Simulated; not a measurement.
Levels at Γ against strain in Li$_{2}$S

```yaml
crystal:
  lattice:
    - [0.00000, 2.85400, 2.85400]
    - [2.85400, 0.00000, 2.85400]
    - [2.85400, 2.85400, 0.00000]
  atoms:
    - { symbol: Li, position: [0.25000, 0.25000, 0.25000] }
    - { symbol: Li, position: [0.75000, 0.75000, 0.75000] }
    - { symbol: S, position: [0.00000, 0.00000, 0.00000] }
```

Atoms are numbered in the order listed.

The cell comes from COD entry 1010874, which wasn't checked; take it as a given geometry.

All numbers below come from DFT, LDA, all-electron LAPW, scalar-relativistic.

The runs use a Γ-centred 7×7×7 k mesh, Fermi–Dirac smearing of 0.02 eV, basis error target 1 meV/atom, no spin polarisation.

The strain is applied along the Cartesian axes of the cell as listed (the other components stay zero). Fractional coordinates are held (clamped ions).

Only quantities that a quadratic follows smoothly over the whole series are listed; rougher ones are left out.

```tsv
εzz	direct gap at Γ, from the mean of the top three filled levels (eV)	singlet less doublet of the top filled triplet at Γ (eV)
-0.0200	4.128	0.065
-0.0100	4.077	0.033
0.0000	4.026	0.000
0.0200	3.926	-0.066
```

Task: Fit the series and give the slopes at zero strain.

Result: Least-squares fits y = p0 + p1 x + p2 x² to the rows give direct gap at Γ, from the mean of the top three filled levels (eV): p1 = -5.05, p2 = 2.3; singlet less doublet of the top filled triplet at Γ (eV): p1 = -3.28, p2 = -1.6. Without spin–orbit coupling the singlet lies 3b(εzz − εxx) above the doublet in the usual convention, so the shear deformation potential is b = -1.09 eV.

Task: One run, at εzz = 0.0100, is withheld. Predict its row.

Result: The fits give 3.976, -0.033; the run gave 3.976, -0.033.

Run times: 5 timed runs behind this (inputs of 3 atoms) took 6.1 to 6.8 s of wall time each (median 6.2 s), on one thread of Arm Neoverse V1 or Arm Neoverse V2. Launch command: `dft run input.yaml --threads 1 --pin off --max-ram 4096MiB --backend cpu --events-out ev --progress --plain --runs-dir out`. The hosts were shared, so the times are rough. The program was a development build.
